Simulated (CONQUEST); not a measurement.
## CdTe under changes of volume

One of the cells (32.922 Å³/atom); the others are scaled copies at fixed shape and fractional positions:

```
Te Cd
1.0
     4.53255    0.00000    0.00000
     0.00000    4.53255    0.00000
     0.00000    0.00000    6.41000
Te Cd
2 2
Direct
  0.00000 0.50000 0.25000
  0.50000 0.00000 0.75000
  0.00000 0.00000 0.00000
  0.50000 0.50000 0.50000
```

| Property | Result |
| --- | --- |
| Program | CONQUEST 1.3 |
| Functional | PBE |
| Potentials or basis | PseudoDojo NC PBE, SZP, grid of 48 × 48 × 60 points |
| k mesh | 6 × 6 × 4 |
| Occupations | fermi-dirac, width 0.05 eV |
| Spin | no spin polarisation |

```tsv
volume (Å³/atom)	energy over the lowest point (meV/atom)	pressure (GPa)	gap on the mesh (eV)
30.947	160.48	10.6	1.49
31.605	120.23	9.1	1.39
32.263	?	?	?
32.922	57.45	6.2	1.21
33.580	34.03	5.2	1.12
34.239	14.87	4.2	1.04
34.897	0.00	3.1	0.96
```

Q: What does the run at 32.263 Å³/atom give?

A: Energy over the lowest point 85.92 meV/atom; pressure 7.7 GPa; gap on the mesh 1.30 eV.

Worked out: A Birch-Murnaghan fit of order 3 (a polynomial in V^(-2/3)) to the other rows has no minimum within the range. It gives 86.10 meV/atom at 32.263 Å³/atom, against the run's 85.92, and -dE/dV = 7.6 GPa, against 7.7. A straight line through the other rows of the gap, of slope -4.41 eV per unit of ln V, gives 1.30 eV, against the run's 1.30.

Energies are extrapolated to zero smearing.

Caveats: the atomic basis is small; spin-orbit coupling is left out, which moves the levels of the heavy elements; the basis of atomic orbitals isn't converged, which shifts pressures, moduli and gaps; the run breaks the cell's symmetry a little (some runs).

A mesh can miss the band edges.

Run times: 7 timed runs behind this (PBE equation of state) took 19 to 23 s of wall time each (median 21 s), on one thread of Intel Xeon 6975P-C (Granite Rapids). Launch command: `Conquest`. The hosts were shared, so the times are rough.
